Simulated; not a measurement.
# CdAg: course of a relaxation

Computed with DFT r2SCAN, scalar-relativistic, plane waves, PAW. Settings: 500 eV cutoff, 14×14×14 k-mesh, Gaussian smearing of 0.10 eV, no spin polarisation.

What was changed: relaxed at 25 GPa.

Other phases may be more stable at this pressure.

Command:

```bash
dft run input.yaml --threads 1 --pin off --max-ram 2560MiB --backend cpu --events-out ev --progress --plain --runs-dir out
```

Input:

```yaml
crystal:
  lattice:
    - [3.1477520076, 0.0, 0.0]
    - [0.0, 3.1477520076, 0.0]
    - [0.0, 0.0, 3.1477520076]
  atoms:
    - { symbol: Cd, position: [0.5, 0.5, 0.5] }
    - { symbol: Ag, position: [0.0, 0.0, 0.0] }
basis:
  ecutwfc: 500
kpoints:
  mp_grid: { grid: [14, 14, 14] }
hamiltonian:
  xc: r2scan
scf:
  occupations: { method: gaussian, width: 0.1 }
output:
  forces: true
  stress: true
  eigenvalues: true
relax:
  adjacent_minimum: "off"
  f_tol: 0.008
  max_steps: 50
  cell: { stress_tol: 0.08, p_target: 25.0 }
```

F is the free energy. Steps run on the plane waves of an earlier cell, but the last one, and at times one on the way, on a freshly chosen basis, so a repeated geometry can differ a little in energy. The relaxation lowers the enthalpy F + PV at the target pressure, so F itself can rise.

Steps:

```csv
step,F − F(1) (eV),largest force component (eV/Å),V (Å³/atom),P (GPa)
1,0.0000,0.000,15.595,26.40
2,-0.0781,0.000,15.850,22.97
3,-0.0330,0.000,15.698,24.98
4,-0.0331,0.000,15.698,24.98
```

Relaxed structure:

```cif
data_structure
_symmetry_space_group_name_H-M 'P 1'
_symmetry_Int_Tables_number 1
_cell_length_a 3.1547
_cell_length_b 3.1547
_cell_length_c 3.1547
_cell_angle_alpha 90.000
_cell_angle_beta 90.000
_cell_angle_gamma 90.000
_cell_volume 31.40
loop_
_atom_site_label
_atom_site_type_symbol
_atom_site_fract_x
_atom_site_fract_y
_atom_site_fract_z
_atom_site_occupancy
Cd1 Cd 0.50000 0.50000 0.50000 1
Ag1 Ag 0.00000 0.00000 0.00000 1
```

It takes space group Pm-3m (No. 221, cubic). The conventional cell has a = 3.155 Å, b = 3.155 Å, c = 3.155 Å, α = 90.00°, β = 90.00°, γ = 90.00°. Cd (site symmetry m-3m) has 8 Ag at 2.73 Å as nearest neighbours. Ag (site symmetry m-3m) is surrounded by 8 Cd at 2.73 Å.

The run converged. The run took 44 s on 1 thread of Arm Neoverse V1, with other jobs on the host, peak memory 0.45 GiB.